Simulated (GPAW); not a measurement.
**InGaAs2: equation of state with r2SCAN**

Crystal: InGaAs2.

```
In As Ga
1.0
     4.22500    0.00000    0.00000
     0.00000    4.22500    0.00000
     0.00000    0.00000    5.96215
In As Ga
1 2 1
Direct
  0.00000 0.00000 0.50000
  0.00000 0.50000 0.23153
  0.50000 0.00000 0.76848
  0.50000 0.50000 0.00000
```

The cell comes from a database or a generator and needn't be the stable form of this composition.

```json
{"Program": "GPAW 26.7.0", "Task": "equation of state", "Functional": "r2SCAN", "Potentials or basis": "GPAW PAW data sets (gpaw-data 1.2.1)", "Cutoff": "600 eV", "Basis": "pw", "k mesh": "5 × 5 × 4", "Occupations": "fermi-dirac, width 0.05 eV", "Spin": "no spin polarisation"}
```

The equilibrium volume is 25.57 Å³/atom (rough: see the caveat) and the bulk modulus at fixed shape and positions is 63 GPa (rough).

Energy against volume, from the lowest point:
```csv
volume (Å³/atom),energy (meV/atom)
25.011,2.54
25.543,0.00
26.075,1.95
26.607,7.80
27.139,17.00
27.671,29.27
28.203,44.34
```

Wall time 13 min on 1 thread of Arm Neoverse V1, with other jobs on the host, peak memory 1.2 GiB.

Caveat: the cell was scaled at fixed shape and fractional positions, which overstates the stiffness of a crystal with free parameters, most of all of layers and chains; the PAW data sets were made with another functional, which shifts forces and pressure a little.
